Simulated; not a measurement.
## Contact densities of YSb against volume

```yaml
crystal:
  lattice:
    - [0.00000, 3.10579, 3.10579]
    - [3.10579, 0.00000, 3.10579]
    - [3.10579, 3.10579, 0.00000]
  atoms:
    - { symbol: Y, position: [0.50000, 0.50000, 0.50000] }
    - { symbol: Sb, position: [0.00000, 0.00000, 0.00000] }
```

Atom numbers follow the list: Y1, Sb2.

The cell is the one relaxed in the Materials Project (mp-215), not relaxed further here; entries there can be hypothetical.

No spin–orbit coupling, which matters for the heavy atoms here.

Level of theory: DFT, PBE, all-electron PAW with datasets made for the crystal, scalar-relativistic.

The runs use a Γ-centred 10×10×10 k mesh, Fermi–Dirac smearing of 0.05 eV, cutoff 240 eV (chosen by the program for this cell), no spin polarisation.

The contact density is the mean electron density over the nuclear volume; its changes set Mössbauer isomer shifts. Changes below are taken from the unscaled cell, where it is 443958 e/Å³ at Y1, 1.34994e+06 e/Å³ at Sb2.

```tsv
V/V(cell)	P (GPa)	Δρ(0) Y1 (e/Å³)	Δρ(0) Sb2 (e/Å³)
0.9405	3.9	?	?
1.0000	-0.2	0.00	0.00
1.0600	-3.3	?	0.87
```

Task: Fill in "Δρ(0) Y1 (e/Å³)" for the row "0.9405".

Result: -0.04.

Task: What belongs in the row "0.9405", column "Δρ(0) Sb2 (e/Å³)"?

Result: -0.25.

Task: Give the missing entry: row "1.0600", column "Δρ(0) Y1 (e/Å³)".

Result: 0.07.

The datasets are made afresh for each cell, so very small changes are uncertain. Scalar relativity leaves out the p1/2 density at heavy nuclei.

Run times: 3 timed runs behind this (inputs of 2 atoms) took 7.1 to 12 s of wall time each, on one thread (processor not recorded). The program was a development build.
